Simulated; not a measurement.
The cell is COD entry 1010042, as deposited and not checked against the literature; nothing was relaxed. It is an old determination, and later ones may differ.

AgF: DFT, r2SCAN, PAW with the program's default frozen-core files, scalar-relativistic. What sets it apart from a plain run of this crystal: functional r2scan.

```yaml
crystal:
  lattice:
    - [0.0, 2.46, 2.46]
    - [2.46, 0.0, 2.46]
    - [2.46, 2.46, 0.0]
  atoms:
    - { symbol: Ag, position: [0.0, 0.0, 0.0] }
    - { symbol: F, position: [0.5, 0.5, 0.5] }
kpoints:
  mp_grid: { grid: [11, 11, 11] }
  band_path:
    path:
      - [0.0, 0.0, 0.0]
      - [0.5, 0.0, 0.5]
      - [0.625, 0.25, 0.625]
      - [0.375, 0.375, 0.75]
      - [0.0, 0.0, 0.0]
      - [0.5, 0.5, 0.5]
      - [0.5, 0.25, 0.75]
      - [0.5, 0.0, 0.5]
    npoints: 5
scf:
  occupations: { method: fermi_dirac, width: 0.02 }
hamiltonian:
  xc: r2scan
  pseudopotentials: { kind: paw }
output:
  forces: true
  stress: true
  eigenvalues: true
  efg: { contact_densities: true }
```

Output (standing set-up lines are left out):

```
Pseudopotential: Ag, paw, valence charge 19, recommended cutoff 500 eV (meta_gga)
Pseudopotential: F, paw, valence charge 7, recommended cutoff 500 eV (meta_gga)
Functional definition: r2SCAN
  parameter k0 = 0.174
  parameter k1 = 0.065
  parameter a1 = 4.9479
  exchange = r2scan_x(k0 = k0, k1 = k1, a1 = a1)
  correlation = r2scan_c
Basis set: ecut = 500 eV, 749 PW (Γ), exchange–correlation on 108×108×108 points (64 copies of the dense FFT grid, shifted against one another)
PAW frozen core: Ag, regenerated for the run's functional (the file was generated under x = pbe(κ = 0.804, μ = 0.2195149727645171), c = pbe(β = 0.06672455060314922))
PAW frozen core: F, regenerated for the run's functional (the file was generated under x = pbe(κ = 0.804, μ = 0.2195149727645171), c = pbe(β = 0.06672455060314922))
PAW one-centre angular grid: Ag, 590 points (default); XC on 160 Gauss nodes
PAW one-centre angular grid: F, 302 points (default); XC on 160 Gauss nodes
Functional: x = r2scan, c = r2scan; τ floored in thin density (d = 2e-4 eV/Å³)
SCF iter   1: F=—  HF=-8413.081774 eV  |F-HF|=—  |Δ(HF+E_count)|=         —  Δρ=1.46e-2  dr2=5.66e-2  dr2_τ=3.17e-2  ethr=1.77e-3  ⟨swp⟩=5.1  Hψ=4375  notcnv=0
preconditioner: auto → none  [insulator: Δε(μ)=0.130 eV  Ē_g=14.953 eV  σ=0.020 eV  W_gap=0.70  n_scr=14 (ndim 8)  ℏωp=28.9 eV  f_vac=0.034  D(μ)=0.04/eV (n_scr^D=0)  ε∞_Penn≈4.7]
SCF iter   2: F=—  HF=-8413.080993 eV  |F-HF|=—  |Δ(HF+E_count)|=   7.81e-4  Δρ=9.83e-3  dr2=1.13e-2  dr2_τ=2.67e-3  ethr=2.18e-4  ⟨swp⟩=2.0  Hψ=2128  notcnv=0
SCF iter   3: F=—  HF=-8413.078738 eV  |F-HF|=—  |Δ(HF+E_count)|=   2.26e-3  Δρ=3.15e-3  dr2=1.50e-3  dr2_τ=2.57e-4  ethr=4.34e-5  ⟨swp⟩=2.2  Hψ=1691  notcnv=0
SCF iter   4: F=—  HF=-8413.078576 eV  |F-HF|=—  |Δ(HF+E_count)|=   1.62e-4  Δρ=1.39e-3  dr2=3.70e-4  dr2_τ=3.55e-5  ethr=5.76e-6  ⟨swp⟩=2.4  Hψ=1593  notcnv=0
SCF iter   5: F=—  HF=-8413.078480 eV  |F-HF|=—  |Δ(HF+E_count)|=   9.62e-5  Δρ=2.19e-4  dr2=9.38e-6  dr2_τ=1.07e-6  ethr=1.42e-6  ⟨swp⟩=2.0  Hψ=1233  notcnv=0
SCF iter   6: F=—  HF=-8413.078477 eV  |F-HF|=—  |Δ(HF+E_count)|=   3.18e-6  Δρ=3.70e-5  dr2=2.23e-7  dr2_τ=4.10e-8  ethr=3.61e-8  ⟨swp⟩=2.0  Hψ=1418  notcnv=0
SCF iter   7: F=-8413.078477 eV  HF=-8413.078477 eV  |F-HF|=1.99e-8  |Δ(HF+E_count)|=   2.52e-8  Δρ=1.05e-5  dr2=2.62e-8  dr2_τ=1.59e-9  ethr=3.85e-10  ⟨swp⟩=4.8  Hψ=3667  notcnv=0
SCF 1 converged in 7 iterations: F = -8413.078477 eV  dr2 = 2.62e-8
  greatest PAW one-centre occupation: 1.003 electrons in one spin orbital (limit 2), on the Ag atom at site 0 (counted from 0), in its partial waves of l = 1
NSCF: frozen V_eff on 36 k-points
SCF converged after 7 iterations
Free energy (F): -8413.078477 eV
Harris-Foulkes:  -8413.078477 eV  (|F-HF|=1.99e-8)
Internal energy: -8413.078302 eV  (E = F + TS)
E sigma→0 (E₀):  -8413.078389 eV
Entropy (-TS):   -0.000175 eV (-0.087 meV/atom)
Fermi energy:    8.984377 eV
--- Per-component energies (eV) ---
  E_band       = -361.085771
  E_kinetic    = 736.717932
  E_local      = -3091.705209  (includes V_loc(G=0)·N_el)
  E_nonlocal   = 159.468132
  E_hartree    = 1342.907726
  E_xc         = -255.293817
  E_vxc        = -375.251087  (∫ρ·V_xc dr)
  E_paw        = -4129.596031  (= ΣΔE_a)
  E_vpaw       = -503.132436  (= ΣTr[D̂ρ^β])
  E_aug_tail   = 0.001202  (compensation charges beyond the density's cutoff)
  E_vtau       = 27.001762  (kinetic-family band-sum trace: ∫τ·v_τ [+ j·A + Jᵃ·Aᵃ] dr)
  E_ewald      = -3175.037534
  E_core_change = -0.540702  (= ΣΔE_core)
  E_smearing   = -0.000175  (= −TS)
  E_closure    = 0.000000  (closes the sum)
  Σ components = -8413.078477   (vs F -8413.078477, Δ=0.00e0)
--- Forces (eV/Å), atoms counted from 1 ---
  atom   1  Ag    -0.00000000     0.00000000    -0.00000000
  atom   2  F      0.00000000    -0.00000000     0.00000000
  max |Σ_I F_I| component: 3.78e-29 eV/Å
--- Stress (GPa, compression-positive) ---
        0.039959       0.000000       0.000000
        0.000000       0.039959      -0.000000
        0.000000      -0.000000       0.039959
  P = ⅓ Tr σ = 0.0400 GPa (0.400 kbar)
--- PAW observables at the nuclei: V_zz in 10²¹ V/m², potentials from the cell's mean, atoms counted from 1 ---
  atom   1  Ag V_zz =    +0.000000   η = 0.0000   by run symmetry: forbidden
            electrostatic potential = -7477.299840 V   contact ρ = 947691.766847 e/Å³
  atom   2  F  V_zz =    +0.000000   η = 0.0000   by run symmetry: forbidden
            electrostatic potential = -741.666312 V   contact ρ = 3122.508174 e/Å³
--- Band table (eV; the first three rows and the last of 56) ---
  k-point 0: bands = ["-82.4834", "-45.1768", "-45.1768", "-45.1768", "-14.5951", "5.4189", "5.4189", "5.4189", "7.0262", "7.0262", "7.0262", "7.4146", "7.4146", "8.8818", "24.6045", "27.7738", "27.7738"]
  k-point 1: bands = ["-82.4833", "-45.1781", "-45.1770", "-45.1770", "-14.5827", "5.1580", "5.2722", "5.2722", "7.0748", "7.0748", "7.0856", "7.5787", "7.5787", "9.2361", "24.0092", "26.4742", "26.8789"]
  k-point 2: bands = ["-82.4832", "-45.1815", "-45.1775", "-45.1775", "-14.5494", "4.6148", "4.9580", "4.9580", "7.1944", "7.1944", "7.2183", "7.9539", "7.9539", "10.1086", "22.0876", "25.5767", "25.5767"]
  k-point 55: bands = ["-82.4823", "-45.1879", "-45.1871", "-45.1829", "-14.4344", "4.2384", "4.4017", "4.4806", "7.2806", "7.4627", "7.5828", "7.8159", "8.5180", "15.8992", "17.7732", "18.0686", "20.9656"]
```

A run of the calculation behind this (2 atoms in its input) took 5.2 s of wall time on one thread (processor not recorded). The program was a development build.
